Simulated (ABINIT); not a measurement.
Runs of ABINIT 10.8.3 (patched build) on InAs. It takes space group P6_3mc (No. 186, hexagonal). Conventional cell: a = 4.311 Å, b = 4.311 Å, c = 7.089 Å, α = 90.00°, β = 90.00°, γ = 120.00°. Around In (site symmetry 3m) lie 4 As at 2.64 to 2.65 Å. As (site symmetry 3m) has 4 In at 2.64 to 2.65 Å as nearest neighbours. Measurements of this composition are mostly on another form, of space group No. 216.

| task | level | potentials or basis | k mesh | cutoff (eV) | fine-grid cutoff | mesh quality | gap on the mesh (eV) | largest force (eV/Å) |
| --- | --- | --- | --- | --- | --- | --- | --- | --- |
| single point | LDA | JTH PAW LDA v2.0 | 4 × 4 × 2 | 463 | 925.187 eV | coarse | none | 0.05 |
| band structure | WC | JTH PAW PBE v2.0 sp | 7 × 7 × 4 | 408 | 816.342 eV | not flagged | none | (a) |
| single point | PBE | JTH PAW PBE v2.0 | 3 × 3 × 2 | 463 | 925.187 eV | coarse | none | 0.13 |
| single point | PBE | JTH PAW PBE v2.0 | 4 × 4 × 2 | 463 | 925.187 eV | coarse | none | 0.06 |
| single point | PBE | JTH PAW PBE v2.0 | 6 × 6 × 3 | 463 | 925.187 eV | not flagged | none | 0.02 |
| band structure | LDA-Teter | JTH PAW LDA v2.0 sp | 7 × 7 × 4 | 408 | 816.342 eV | not flagged | none | - |
| single point | PBEsol | JTH PAW PBE v2.0 | 4 × 4 × 2 | 463 | 925.187 eV | coarse | none | 0.06 |
| single point | PBEsol | JTH PAW PBE v2.0 | 3 × 3 × 2 | 463 | 925.187 eV | coarse | none | (b) |

Alike in all rows: no spin polarisation; cell as given; smearing fermi-dirac 0.05 eV.

Problem. Fill in the values left out.

Solution. (a) 0.01; (b) 0.12.

Caveats: some runs use coarse meshes; this crystal is a semiconductor, whose small gap the functional closes, so the metal is an error of the method; the PAW data sets were made with another functional, which shifts forces and pressure a little (some runs); spin-orbit coupling is left out, which moves the levels of the heavy elements (some runs); this set keeps more shells in the core, which shifts pressures and gaps (some runs); the atomic spheres overlap (some runs).

A k mesh can miss the band edges, and the runs leave out spin-orbit coupling on As, In.

A gap of «none» marks a metal or a gap under the smearing width.

The runs don't all hold the same shells in valence.

Wall-clock times with 4 atoms in the input: LDA single point, 20 s; PBE single point (3 runs), 26 to 62 s each; PBEsol single point (2 runs), 30 to 37 s each; LDA-Teter band structure, 52 s; WC band structure, 60 s. They ran on one thread of Arm Neoverse V1 or Arm Neoverse V2. Launch command: `abinit run.abi > log 2>&1`. Each time covers all that its run computed. The hosts were shared with other jobs.
